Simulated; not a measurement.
**Which way does CaO + BaS ⇌ CaS + BaO run?**

Plane-wave DFT with scalar-relativistic PAW potentials, cutoff 420 eV, Γ-centred meshes chosen by cell and gap, Gaussian smearing with energies taken to zero width. Every cell was relaxed (cell and atoms) in a run of its own, within the symmetry of its start. Functional: LDA.

Total energies hold large constants for each element; a whole number of eV per atom of each element is taken off below, which cancels in a balanced reaction.

| compound | lowest structure computed | structures tried | V (Å³/atom) | gap on mesh (eV) | E (eV per formula unit, common shift removed) |
| --- | --- | --- | --- | --- | --- |
| CaO | Fm-3m | 1 | 13.04 | 3.45 | -6.6398 |
| BaS | Fm-3m | 1 | 30.84 | 1.91 | -4.4589 |
| CaS | Fm-3m | 1 | 21.54 | 1.97 | -4.7004 |
| BaO | P6_3/mmc | 2 | 19.22 | 2.37 | -5.6198 |

Q: Work out the reaction energy at 0 K.

A: ΔE = E(CaS) + E(BaO) − E(CaO) − E(BaS) = 0.779 eV, or 75 kJ per mole of reaction (195 meV/atom). The left side is lower: Ca takes O and Ba takes S. The smaller cation ends with the smaller anion, the pairing that gives the greater sum of ionic lattice energies, which go as 1/(r₊ + r₋). All four are computed as solids; where they are solids at ordinary conditions entropy changes little. A lower structure that wasn't tried would shift the value, and mixed crystals may lie lower than either side. This functional puts BaO lowest in P6_3/mmc, which isn't its usual phase at room temperature.

Spin-orbit coupling is left out, which matters for the bands of heavy elements.

Run times: 4 timed runs behind this (LDA cell relaxation; inputs of 2 to 4 atoms) took 5.9 to 11 s of wall time each, on one thread of Arm Neoverse V1 or Arm Neoverse V2 (where recorded). Launch command of the longest: `dft run input.yaml --threads 1 --pin off --max-ram 2560MiB --backend cpu --events-out ev --progress --plain --runs-dir out`. Some hosts were shared, so the times are rough. The program was a development build.
